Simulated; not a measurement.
# Al2O3 (R3m): notebook

Runs on Al2O3. Level: PBE. Tasks: relaxation of the atoms.

Everything below comes from runs of the program. Logs are shortened: lines on timing, memory, paths and dates and some standing lists are left out, and cuts for length are marked.

## Step 1: Starting point

The structure is trigonal, space group R3m (No. 160). Conventional cell: a = 3.002 Å, b = 3.002 Å, c = 16.608 Å, α = 90.00°, β = 90.00°, γ = 120.00°. Al (site symmetry 3m) has 5 O at 1.73 to 1.88 Å as nearest neighbours. Around Al (site symmetry 3m) lie 6 O at 1.94 to 1.97 Å. Around O (site symmetry 3m) lie 4 Al at 1.88 to 1.94 Å. O (site symmetry 3m) is surrounded by 4 Al at 1.85 to 1.97 Å. Around O (site symmetry 3m) lie 3 Al at 1.73 Å.

Measurements of this composition are mostly on another form, of space group No. 167.

## Step 2: Relaxation of the atoms, PBE, 8.64 Å³/atom

input.yaml reads:

```yaml
crystal:
  lattice:
    - [1.500843248, 0.8665122532, 5.5360452288]
    - [-1.500843248, 0.8665122532, 5.5360452288]
    - [0.0, -1.7330245065, 5.5360452288]
  atoms:
    - { symbol: Al, position: [0.30673961, 0.30673961, 0.30673961] }
    - { symbol: Al, position: [0.80706128, 0.80706128, 0.80706128] }
    - { symbol: O, position: [0.19349481, 0.19349481, 0.19349481] }
    - { symbol: O, position: [0.41787587, 0.41787587, 0.41787587] }
    - { symbol: O, position: [0.97182741, 0.97182741, 0.97182741] }
hamiltonian:
  xc: pbe
  pseudopotentials: { kind: paw }
kpoints:
  mp_grid: { grid: [9, 9, 9] }
scf:
  occupations: { method: fermi_dirac, width: 0.05 }
output:
  forces: true
  stress: true
  eigenvalues: true
relax:
  f_tol: 0.01
  max_steps: 40
```

Potentials or basis: built-in PAW.

On the command line:

```sh
$ dft run input.yaml --threads 2 --pin off --max-ram 5632MiB --backend cpu --events-out ev --progress --plain --runs-dir out
```

Log:

```text
Warning: output.stress: scf.convergence.dr2_threshold = 1e-7 eV (the SCF's general default) is looser than the 5e-10 eV advised for a printed stress (1e-10 eV for each atom of the cell: 5). What an SCF threshold leaves in a stress goes as its square root, and in the free energy as the threshold itself, and one threshold admits the most on a small cell: of the crystals measured, under no hybrid functional and no lock of the moments, on runs that ended without the residual-converged pass, on stresses that held no estimate of that error, the worst erred by over 100 MPa in a component at 1e-7 eV an atom and by under 5 at 1e-10. Every solve of this run answers to scf.convergence.dr2_threshold, and the tensor of one is reported: a single SCF on the reported geometry and on this run's grids (its basis.xc_grid and basis.ecutrho_ratio typed), with scf.convergence.dr2_threshold at 5e-10 eV or tighter, prints it and tightens no other solve. Else set scf.convergence.dr2_threshold to 5e-10 eV or tighter. The threshold is an SCF's pass mark: one that does not reach it within its budget of iterations ends unconverged, or closes short of it on a stop that the run arms, and scf.convergence.dr2_threshold's page says what that costs each kind of run
Warning: RAYON_NUM_THREADS=2 ignored (pool sized by the plan → 2); use --threads N
basis.fft_grid_basis auto: the FFT boxes are laid along the combinations [[1, 0, -1], [0, 1, -1], [0, 0, 1]] of the cell's own vectors, 3.002, 3.002 and 5.801 Å long. The dense box has 24×24×40 points. Along the cell's own vectors, as sized, it would have 40×40×40, 2.78 times as many. Of the 6 symmetry operations that the crystal satisfies within crystal.symmetry.tolerance (time reversal apart; of a slab, those that keep its plane) the dense box along the cell's own vectors carries 6, and the one as laid loses 4 of those. basis.fft_grid_basis: typed keeps the cell's own vectors: state it where this run's energies or levels are differenced outside the engine with another run's, or held beside a run that keeps those vectors.
Engine: dft, aarch64-unknown-linux-gnu
Pseudopotentials: kind: paw
Pseudopotential: Al, paw, valence charge 3, recommended cutoff 420 eV (normal), Al.paw
Pseudopotential: O, paw, valence charge 6, recommended cutoff 420 eV (normal), O.paw
Functional definition: PBE
  parameter kappa = 0.804
  parameter beta = 0.06672455060314922
  exchange = pbe_x(kappa = kappa, mu = beta*pi^2/3)
  correlation = pbe_c(beta = beta)
Crystal: 5 atoms, lattice volume = 43.198 Å³
Basis set: ecut = 420 eV, 811 PW (Γ), FFT grids on a1−a3, a2−a3, a3, exchange–correlation on 48×48×80 points (8 copies of the dense FFT grid, shifted against one another)
Bands: 17, of which v1, the nominal top of the filled ones, is band 12 counted from 1 (11 counted from 0)
Symmetry: 6 space group operations
Space group: R3m (ITA 160), of the structure as read, at distance tolerance 3.5e-5 Å
k-points: 85 of 729 (time reversal used)
Non-local potential: Al, projectors of the file, l = 0: 2, l = 1: 2, l = 2: 1
Non-local potential: O, projectors of the file, l = 0: 2, l = 1: 2, l = 2: 1
PAW form: soft (Blöchl's): semilocal exchange-correlation on the pseudo side does not see the compensation charge
PAW one-centre angular grid: Al, 110 points (default); XC on 64 Gauss nodes
PAW one-centre angular grid: O, 110 points (default); XC on 64 Gauss nodes
Initial density: superposition of atomic densities (neutral atoms: chi_scale 0, normalization atom), corrected by the library's trained network
Initial wavefunctions: pseudopotential atomic-orbital guess
Functional: x = pbe(κ = 0.804, μ = 0.2195149727645171), c = pbe(β = 0.06672455060314922)
SCF iter   1: F=—  HF=-2784.131689 eV  |F-HF|=—  |Δ(HF+E_count)|=         —  Δρ=2.98e-3  dr2=3.78e-3  ethr=1.77e-3  ⟨swp⟩=6.0  Hψ=8383  notcnv=0
preconditioner: auto → none  [insulator: Δε(μ)=4.499 eV  Ē_g=17.133 eV  σ=0.050 eV  W_gap=1.00  n_scr=10 (ndim 8)  ℏωp=27.7 eV  f_vac=0.000  D(μ)=0.00/eV (n_scr^D=0)  ε∞_Penn≈3.6]
SCF iter   2: F=—  HF=-2784.131633 eV  |F-HF|=—  |Δ(HF+E_count)|=   5.69e-5  Δρ=1.06e-3  dr2=2.88e-4  ethr=1.58e-5  ⟨swp⟩=2.8  Hψ=3270  notcnv=0  defer=4
SCF iter   3: F=—  HF=-2784.131839 eV  |F-HF|=—  |Δ(HF+E_count)|=   2.07e-4  Δρ=3.88e-4  dr2=2.87e-5  ethr=1.20e-6  ⟨swp⟩=2.9  Hψ=2264  notcnv=0  defer=4
iter 4 did not close the SCF: its close was put off for the readings that it lacked (scf_convergence_deferred on its scf_iter line)
SCF iter   4: F=-2784.131882 eV  HF=-2784.131881 eV  |F-HF|=6.18e-7  |Δ(HF+E_count)|=   4.17e-5  Δρ=5.85e-5  dr2=5.56e-7  ethr=1.20e-7  ⟨swp⟩=2.1  Hψ=2192  notcnv=0  defer=4
iter 5 did not close the SCF: its close was put off for the readings that it lacked (scf_convergence_deferred on its scf_iter line)
SCF iter   5: F=-2784.131882 eV  HF=-2784.131882 eV  |F-HF|=2.75e-8  |Δ(HF+E_count)|=   7.72e-7  Δρ=1.12e-5  dr2=2.96e-8  ethr=2.32e-9  ⟨swp⟩=2.0  Hψ=2273  notcnv=0  defer=4
SCF iter   6: F=-2784.131882 eV  HF=-2784.131882 eV  |F-HF|=1.32e-10  |Δ(HF+E_count)|=   3.63e-8  Δρ=1.89e-6  dr2=1.28e-9  ethr=1.23e-10  ⟨swp⟩=4.6  Hψ=6180  notcnv=0
SCF 1 converged in 6 iterations: F = -2784.131882 eV  dr2 = 1.28e-9
relax step   1: F+E_penalty+E_count = -2784.13188200 eV  Δ(F+E_penalty+E_count) = +0.000e0 eV  max|allowed force component| = 1.885e-1 eV/Å  Δτ_max = 0.0000 Å  (6 SCF iters, dr2 threshold 2.50e-6 eV, accepted)
Initial density: handed on by an earlier stage of this run
Initial wavefunctions: those handed on with the density
iter 1 solved again at ethr=7.32e-7 eV; its pass at ethr=3.10e-3 eV (dr2=1.76e-4 eV) is discarded
SCF iter   1: F=—  HF=-2784.133153 eV  |F-HF|=—  |Δ(HF+E_count)|=         —  Δρ=6.18e-4  dr2=1.82e-4  ethr=7.32e-7  ⟨swp⟩=1.0  Hψ=4939  notcnv=0  defer=85
preconditioner: auto → none  [insulator: Δε(μ)=4.494 eV  Ē_g=17.129 eV  σ=0.050 eV  W_gap=1.00  n_scr=10 (ndim 8)  ℏωp=27.7 eV  f_vac=0.000  D(μ)=0.00/eV (n_scr^D=0)  ε∞_Penn≈3.6]
[... 16 lines left out ...]
SCF iter   4: F=-2784.133453 eV  HF=-2784.133453 eV  |F-HF|=1.04e-8  |Δ(HF+E_count)|=   2.13e-7  Δρ=9.52e-6  dr2=2.36e-8  ethr=1.93e-9  ⟨swp⟩=2.3  Hψ=2402  notcnv=0  defer=85
iter 5 did not close the SCF: its close was put off for the readings that it lacked (scf_convergence_deferred on its scf_iter line)
SCF iter   5: F=-2784.133453 eV  HF=-2784.133453 eV  |F-HF|=2.14e-11  |Δ(HF+E_count)|=  6.48e-10  Δρ=1.49e-6  dr2=6.05e-10  ethr=9.83e-11  ⟨swp⟩=2.0  Hψ=2263  notcnv=0  defer=85
SCF iter   6: F=-2784.133453 eV  HF=-2784.133453 eV  |F-HF|=3.64e-12  |Δ(HF+E_count)|=  1.86e-10  Δρ=2.37e-7  dr2=1.49e-11  ethr=2.52e-12  ⟨swp⟩=4.8  Hψ=5018  notcnv=0
SCF 3 converged in 6 iterations: F = -2784.133453 eV  dr2 = 1.49e-11
relax step   3: F+E_penalty+E_count = -2784.13345291 eV  Δ(F+E_penalty+E_count) = -3.537e-4 eV  max|allowed force component| = 7.355e-3 eV/Å  Δτ_max = 0.0031 Å  (6 SCF iters, dr2 threshold 4.80e-7 eV, accepted)
iter 1 solved again at ethr=1.00e-10 eV; its pass at ethr=3.10e-3 eV (dr2=2.40e-8 eV) is discarded
SCF iter   1: F=—  HF=-2784.133436 eV  |F-HF|=—  |Δ(HF+E_count)|=         —  Δρ=1.10e-5  dr2=2.84e-8  ethr=1.00e-10  ⟨swp⟩=2.1  Hψ=5640  notcnv=0
iter 2 did not close the SCF: its close was put off for the readings that it lacked (scf_convergence_deferred on its scf_iter line)
SCF iter   2: F=-2784.133453 eV  HF=-2784.133453 eV  |F-HF|=7.09e-9  |Δ(HF+E_count)|=   1.71e-5  Δρ=7.17e-6  dr2=1.53e-8  ethr=1.00e-10  ⟨swp⟩=3.0  Hψ=3097  notcnv=0
iter 3 did not close the SCF: its close was put off for the readings that it lacked (scf_convergence_deferred on its scf_iter line)
SCF iter   3: F=-2784.133453 eV  HF=-2784.133453 eV  |F-HF|=9.14e-10  |Δ(HF+E_count)|=   1.97e-9  Δρ=4.07e-6  dr2=4.29e-9  ethr=6.38e-11  ⟨swp⟩=2.0  Hψ=2098  notcnv=0
iter 4 did not close the SCF: its close was put off for the readings that it lacked (scf_convergence_deferred on its scf_iter line)
SCF iter   4: F=-2784.133453 eV  HF=-2784.133453 eV  |F-HF|=1.02e-10  |Δ(HF+E_count)|=  4.73e-11  Δρ=2.59e-6  dr2=1.61e-9  ethr=1.79e-11  ⟨swp⟩=1.0  Hψ=1360  notcnv=0
iter 5 did not close the SCF: its close was put off for the readings that it lacked (scf_convergence_deferred on its scf_iter line)
SCF iter   5: F=-2784.133453 eV  HF=-2784.133453 eV  |F-HF|=1.96e-11  |Δ(HF+E_count)|=  1.28e-10  Δρ=1.67e-6  dr2=6.58e-10  ethr=6.71e-12  ⟨swp⟩=1.0  Hψ=1360  notcnv=0
SCF iter   6: F=-2784.133453 eV  HF=-2784.133453 eV  |F-HF|=6.37e-12  |Δ(HF+E_count)|=  1.11e-10  Δρ=4.67e-7  dr2=4.71e-11  ethr=2.74e-12  ⟨swp⟩=1.4  Hψ=4335  notcnv=0
SCF 4 converged in 6 iterations: F = -2784.133453 eV  dr2 = 4.71e-11
relax step   4: F+E_penalty+E_count = -2784.13345291 eV  Δ(F+E_penalty+E_count) = +5.457e-12 eV  max|allowed force component| = 7.356e-3 eV/Å  Δτ_max = 0.0000 Å  (6 SCF iters, accepted)
SCF converged after 6 iterations
Free energy (F): -2784.133453 eV
Harris-Foulkes:  -2784.133453 eV  (|F-HF|=6.37e-12)
Internal energy: -2784.133453 eV  (E = F + TS)
E sigma→0 (E₀):  -2784.133453 eV
Fermi energy:    10.707623 eV
--- Per-component energies (eV) ---
  E_band       = 31.048461
  E_kinetic    = 594.926303
  E_local      = -1016.666153  (includes V_loc(G=0)·N_el)
  E_nonlocal   = 163.457983
  E_hartree    = 378.110025
  E_xc         = -307.345680
  E_vxc        = -349.183751  (∫ρ·V_xc dr)
  E_paw        = -1411.839356  (= ΣΔE_a)
  E_vpaw       = -117.713571  (= ΣTr[D̂ρ^β])
  E_aug_tail   = 0.007590  (compensation charges beyond the density's cutoff)
  E_ewald      = -1184.784165
  E_smearing   = -0.000000  (= −TS)
  E_closure    = 0.000000  (closes the sum)
  Σ components = -2784.133453   (vs F -2784.133453, Δ=0.00e0)
--- Forces (eV/Å), atoms counted from 1 ---
  atom   1  Al     0.00000000     0.00000000    -0.00735541
  atom   2  Al    -0.00000000     0.00000000    -0.00196430
  atom   3  O      0.00000000    -0.00000000     0.00236251
  atom   4  O      0.00000000    -0.00000000     0.00371718
  atom   5  O      0.00000000    -0.00000000     0.00324446
  max |Σ_I F_I| component: 4.45e-6 eV/Å
--- Stress (GPa, compression-positive) ---
       13.441475       0.000000       0.000000
        0.000000      13.441475      -0.000000
        0.000000      -0.000000      25.735388
  P = ⅓ Tr σ = 17.5394 GPa (175.394 kbar)
--- Band table (eV; the first three rows and the last of 85) ---
  k-point 0: bands = ["-11.6041", "-9.6990", "-8.7049", "3.2330", "3.9997", "4.6463", "4.6463", "6.1505", "6.1505", "7.1951", "7.1951", "8.4551", "12.9499", "16.2718", "16.6048", "20.9975", "20.9975"]
  k-point 1: bands = ["-11.4666", "-9.6436", "-8.6539", "2.9232", "3.8050", "4.5595", "4.6312", "6.0008", "6.0439", "6.7808", "7.2232", "8.2765", "13.6232", "16.6359", "16.8404", "20.7104", "21.3495"]
  k-point 2: bands = ["-11.0835", "-9.4941", "-8.5507", "2.2371", "3.2646", "4.3540", "4.3731", "5.4908", "5.6736", "6.5827", "7.2469", "7.8851", "14.8285", "16.8362", "17.6947", "20.1334", "20.9185"]
  k-point 84: bands = ["-11.0680", "-10.5231", "-8.1112", "2.4107", "4.0753", "4.5092", "5.3603", "5.7741", "6.1711", "6.8908", "7.0976", "7.6375", "14.6064", "15.5935", "16.7298", "20.6346", "21.2906"]
--- Relaxed structure (4 steps of the walk, 4 accepted, 0 SCFs on fresh bases) ---
  F+E_penalty+E_count = -2784.13345291 eV   max|allowed force component| = 7.356e-3 eV/Å
  atoms:
    - { symbol: Al, position: [0.306528948769032, 0.306528948769032, 0.306528948769032] }
    - { symbol: Al, position: [0.8074497220483362, 0.8074497220483362, 0.8074497220483362] }
    - { symbol: O, position: [0.1932931349708878, 0.1932931349708878, 0.19329313497088776] }
    - { symbol: O, position: [0.4182264350826369, 0.4182264350826369, 0.4182264350826369] }
    - { symbol: O, position: [0.9715007391291074, 0.9715007391291074, 0.9715007391291074] }
```

Run time: 13 s. Hardware: 2 threads of Arm Neoverse V1, shared host; peak memory 0.37 GiB.

Results:

- Free energy: -2784.1335 eV
- Energy gained by relaxing: 0.3 meV/atom
- Ionic steps: 4
- Pressure after relaxing: 17.5 GPa
- Largest force after relaxing: 0.007 eV/Å
- Band gap on the k mesh: 4.49 eV, direct

Caveat: odd divisions of the mesh miss points on the zone boundary, where band edges often lie, so the gap on the mesh can be too wide; the pressure holds a Pulay correction of +0.9 GPa for the finite cutoff; the thresholds are loose for stress.

## Step 3: Relaxation of the atoms, PBE, 8.82 Å³/atom

Changes to input.yaml since step 2:

```diff
@@ -2,5 +2,5 @@
   lattice:
-    - [1.500843248, 0.8665122532, 5.5360452288]
-    - [-1.500843248, 0.8665122532, 5.5360452288]
-    - [0.0, -1.7330245065, 5.5360452288]
+    - [1.500843248, 0.8665122532, 5.6513795044]
+    - [-1.500843248, 0.8665122532, 5.6513795044]
+    - [0.0, -1.7330245065, 5.6513795044]
   atoms:
```

Potentials or basis: built-in PAW.

On the command line:

```sh
$ dft run input.yaml --threads 2 --pin off --max-ram 5632MiB --backend cpu --events-out ev --progress --plain --runs-dir out
```

It took 16 s on 2 threads of Arm Neoverse V1, shared host; peak memory 0.36 GiB.

Results (log left out):

```yaml
Free_energy: -2784.2500 eV
Energy_gained_by_relaxing: 0.0 meV/atom
Ionic_steps: 5
Pressure_after_relaxing: 12.3 GPa
Band_gap_on_the_k_mesh: 4.40 eV, direct
```

Caveat: odd divisions of the mesh miss points on the zone boundary, where band edges often lie, so the gap on the mesh can be too wide; the pressure holds a Pulay correction of +0.9 GPa for the finite cutoff; the thresholds are loose for stress.
